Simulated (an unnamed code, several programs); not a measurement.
AlH3 (started from an entry of an open crystallographic database) with hydrogen sites as listed, relaxed with r2SCAN in the unnamed code (plane waves, PAW): the symmetry is R-3c (No. 167, trigonal); conventional cell a = 4.433 Å, c = 11.761 Å, 8.34 Å³ an atom. Around Al lie 6 H at 1.71 Å; around H lie 2 Al at 1.71 Å. The cell was then scaled with its shape and fractional coordinates held, which makes it stiffer than a relaxed compression. Spin-unpolarised throughout; all numbers are computed.

| V (Å³/atom) | E (meV/atom) |
| --- | --- |
| 7.840 | 7.97 |
| 8.341 | 0.00 |
| 8.591 | 1.73 |
| 8.841 | 6.65 |

Problem. Pass a cubic E = c₀ + c₁u + c₂u² + c₃u³, with u = V − 8.403 Å³, through these points.

Solution. c₀ = 0.11, c₁ = +3.492, c₂ = 28.268, c₃ = -4.8722 (meV and Å³).

Problem. Where is the minimum, and what bulk modulus follows?

Solution. dE/du = 0 at u = -0.061, so V₀ = 8.34 Å³. B = V₀ d²E/dV² = 8.34 × (2c₂ + 6c₃u) = 8.34 × 58.314 = 486 meV/Å³, and 1 meV/Å³ is 0.16022 GPa: 78 GPa. A third-order Birch-Murnaghan fit to all five points gives 8.34 Å³ and 78 GPa.

Problem. Predict the energy and the pressure at the withheld volume, 8.091 Å³.

Solution. With u = -0.312: E ≈ 1.92 meV and P = −dE/dV ≈ +2.49 GPa. The run gives 1.91 meV and, from its stress, +2.49 GPa.

Run times: 5 of the runs behind this (r2SCAN single point; inputs of 8 atoms) took 3 to 3.4 s of wall time each (median 3.2 s), on 2 threads of Arm Neoverse V1. Launch command: `dft run input.yaml --threads 2 --pin off --max-ram 3686MiB --backend cpu --events-out ev --progress --plain --runs-dir out`. The hosts were shared, and the unnamed code was a development build.
